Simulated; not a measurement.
**CaGa2: strain energy, fitted**

CaGa2, P6/mmm, a = 4.314 Å, c = 3.995 Å. The structure is a Materials Project entry; whether it is the stable form wasn't checked. The program: PBEsol, PAW, 420 eV, Γ-centred 12×12×10 mesh on 3 atoms, Gaussian smearing 0.10 eV; no spin polarisation. Series: equal strain along all axes, cell held, atoms fixed by symmetry; x is the strain in per cent. y is the free energy over the unstrained cell, V0 = 21.456 Å³/atom.

```tsv
x (%)	y (meV/atom)
-4.5	?
-3.0	33.95
-1.5	8.00
0.0	0.00
1.5	7.31
3.0	27.58
4.5	58.50
```

**Question.** Fit y = c2 x² + c3 x³ to the other rows, turn c2 into a modulus, and predict the missing energy.

**Answer.** Least squares on the rows shown. y = 3.4177 x² − 0.11755 x³. In eV per unit strain² c2 is 34.18; the stiffness is B for this strain (E = 9/2 B V0 ε², shape held): 2 × 34.18 × 160.2 / (9 × 21.456) = 57 GPa. At x = -4.5 the fit asked for gives 79.92 meV/atom. The run gave 80.81 meV/atom, so the fit is 0.89 meV/atom too low, 1.1 % of the span of the series, against an rms of 0.04 meV/atom on the fitted rows. The row lies outside the fitted range. With a term in x⁴ added, a fit to the same known rows predicts 80.00 meV/atom, no real gain.

Timing: 7 of the runs behind this (PBEsol single point; inputs of 3 atoms) took 8.9 to 11 s of wall time each (median 10 s), on one thread (processor not recorded). The program was a development build.
